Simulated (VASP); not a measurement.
TiPt: single point with PBE

The system is TiPt.

```
Ti Pt
1.0
     3.18043    0.00000    0.00000
     0.00000    3.18043    0.00000
     0.00000    0.00000    3.18043
Ti Pt
1 1
Direct
  0.50000 0.50000 0.50000
  0.00000 0.00000 0.00000
```

The cell comes from a database or a generator and needn't be the stable form of this composition.

The cell isn't the ideal one: cell and atoms relaxed from 0.97 times the given volume, LAPW in place of PAW files.

* Program: VASP 6.6.1
* Task: single point
* Functional: PBE
* Potentials or basis: VASP PAW PBE potentials, release 64 (Ti_sv, Pt)
* Cutoff: 520 eV
* k mesh: 10 × 10 × 10
* Occupations: fermi-dirac, width 0.05 eV
* Spin: no spin polarisation
* Dipole correction: no
* Further INCAR settings: ALGO = Normal; EDIFF = 1e-06; NBANDS = 18

```json
{
  "Pressure": "-0.2 GPa",
  "Band gap on the k mesh": "none (metal or under the smearing width)"
}
```

Levels at points of the mesh, in eV from the Fermi level:
```tsv
k point	band 7	band 8	band 9	band 10	band 11	band 12	band 13	band 14	band 15	band 16
(0.00, 0.00, 0.00)	-5.60	-2.96	-2.96	-2.96	0.64	0.64	2.22	2.22	2.22	7.51
(0.50, 0.00, 0.00)	-3.81	-3.37	-3.37	-2.41	-1.02	-0.69	0.16	0.16	1.34	2.71
(0.50, 0.50, 0.00)	-4.16	-4.16	-1.46	-0.84	0.07	0.07	1.03	2.14	2.45	2.45
(0.50, 0.50, 0.50)	-4.71	-1.94	-1.94	-1.94	-1.40	-1.40	2.20	2.20	3.95	8.21
```

Wall time 15 s on 1 thread of Intel(R) Xeon(R) Platinum 8488C (Sapphire Rapids), with other jobs on the host, peak memory 0.16 GiB.

The run has no spin-orbit coupling, so splittings on Pt are missing.
